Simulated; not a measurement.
Runs of the program on SnSe. Symmetry: Fm-3m, No. 225, cubic system. The conventional cell has a = 6.020 Å, b = 6.020 Å, c = 6.020 Å, α = 90.00°, β = 90.00°, γ = 90.00°. Around Sn (site symmetry m-3m) lie 6 Se at 3.01 Å. Se (site symmetry m-3m) has 6 Sn at 3.01 Å as nearest neighbours. Measurements of this composition are mostly on another form, of space group No. 62.

```tsv
task	level	potentials or basis	k mesh	cutoff (eV)	share of exact exchange	screening of exact exchange	basis error allowed	mesh quality	gap on the mesh (eV)	pressure (GPa)
single point	HSE(alpha, omega)	all-electron PAW datasets made for the crystal	4 × 4 × 4	270	0.25	0.2 1/A	-	coarse	0.49	-1.8
single point	HSE(alpha, omega)	all-electron PAW datasets made for the crystal	4 × 4 × 4	270	0.5	0.2 1/A	-	coarse	0.35	-3.0
single point	HSE(alpha, omega)	all-electron PAW datasets made for the crystal	4 × 4 × 4	270	0.4	0.2 1/A	-	coarse	0.41	-2.5
single point	HSE(alpha, omega)	all-electron PAW datasets made for the crystal	4 × 4 × 4	270	0.3	0.2 1/A	-	coarse	0.47	-2.1
band structure	r2SCAN	all-electron LAPW, scalar-relativistic	8 × 8 × 8	190	-	-	0.001 eV/atom	not flagged	0.46	-0.1
single point	HSE(alpha, omega)	all-electron PAW datasets made for the crystal	4 × 4 × 4	270	0.2	0.2 1/A	-	coarse	0.51	-1.6
single point	HSE(alpha, omega)	all-electron PAW datasets made for the crystal	4 × 4 × 4	270	0.05	0.2 1/A	-	coarse	(b)	-0.7
single point	HSE(alpha, omega)	all-electron PAW datasets made for the crystal	4 × 4 × 4	270	0.15	0.2 1/A	-	coarse	0.53	(a)
```

Alike in all rows: no spin polarisation; cell as given; smearing fermi-dirac 0.05 eV.

Task: Fill in the values left out.

Result: (a) -1.3; (b) 0.56.

Caveats: some runs use coarse meshes; spin-orbit coupling is left out, which moves the levels of the heavy elements; the program warned that the printed levels may be off, so bands, gaps and densities of states are rough (some runs); the mesh misses the band edges, which the band path finds closer together (some runs).

A k mesh can miss the band edges, and the runs leave out spin-orbit coupling on Se, Sn.

The runs don't all hold the same shells in valence.

Wall times with 2 atoms in the input: r2SCAN band structure, 16 s on one thread of Arm Neoverse V1; HSE(alpha single point (7 runs), 23 to 28 s each on one thread of Arm Neoverse V2. Launch command: `dft run input.yaml --threads 1 --pin off --max-ram 3072MiB --backend cpu --events-out ev --progress --plain --runs-dir out`. This isn't a like-for-like benchmark. The hosts were shared, and the program was a development build.
